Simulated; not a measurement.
Runs of the program on KTiS2. The structure is trigonal, space group R-3m (No. 166). Conventional cell: a = 3.663 Å, b = 3.663 Å, c = 21.891 Å, α = 90.00°, β = 90.00°, γ = 120.00°. Ti (site symmetry -3m) is surrounded by 6 S at 2.52 Å. Around K (site symmetry -3m) lie 6 S at 3.10 Å. S (site symmetry 3m) has 3 Ti at 2.52 Å as nearest neighbours. The cell comes from a database or a generator and needn't be the stable form of this composition.

| screening (1/Å) | gap on the mesh (eV) | pressure (GPa) | largest force (eV/Å) |
| --- | --- | --- | --- |
| 0.3 | none | -2.7 | 0.22 |
| 0.2 | none | -2.9 | 0.24 |
| 0.1 | none | -3.1 | (a) |
| 0.15 | none | (b) | 0.24 |

Alike in all rows: task single point; level HSE06 form with a typed share of exact exchange; potentials or basis built-in PAW; no spin polarisation; cell as given; k mesh 5 × 5 × 5; cutoff (eV) 420; smearing fermi-dirac 0.05 eV; the mesh is coarse, so values aren't converged.

**Question.** Fill in the values left out.

**Answer.** (a) 0.25; (b) -3.0.

Caveats: all runs use coarse meshes; the PAW data sets come from PBE, with cores solved anew for the run's functional, which leaves a small shift of forces and pressure; the thresholds are loose for stress.

A gap of «none» marks a metal or a gap under the smearing width.

Cost: 4 timed runs behind this (inputs of 4 atoms) needed 36 to 42 s of wall time each, on 2 threads of Intel Xeon 6975P-C (Granite Rapids). Launch command: `dft run input.yaml --threads 2 --pin off --max-ram 5632MiB --backend cpu --events-out ev --progress --plain --runs-dir out`. The hosts were shared with other jobs. The program was a development build.
